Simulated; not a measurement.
Superlattices of relaxed bulk GaAs (P6_3mc, not its usual structure, 22.66 Å³/atom, gap on the mesh 0.43 eV) and GaP in the same structure; m/n counts planes of the exchanged element, first for GaAs. Cell and atoms are relaxed, and the formation energy counts from both relaxed end members.

Theory: DFT PBEsol, scalar-relativistic, plane waves, PAW.

Cutoff 420 eV, Gaussian smearing of 0.01 eV, energies at zero smearing, symmetry of each start kept, no spin polarisation.

| start | atoms | k mesh | formation energy (meV/atom) | volume (Å³/atom) | gap on the mesh (eV) |
| --- | --- | --- | --- | --- | --- |
| 4/4 along [001] | 16 | 12×12×2 | 9.6 | 21.34 | 0.57 |
| 2/1 along [001] | 12 | 12×12×2 | 8.6 | 21.76 | 0.74 |
| 2/4 along [001] | 12 | 12×12×2 | 8.6 | 20.92 | 0.76 |
| 1/2 along [001] | 12 | 12×12×2 | 8.6 | 20.91 | 0.92 |

Cost: 4 runs of about 36 core-minutes in all, on Arm Neoverse V2 (shared hosts).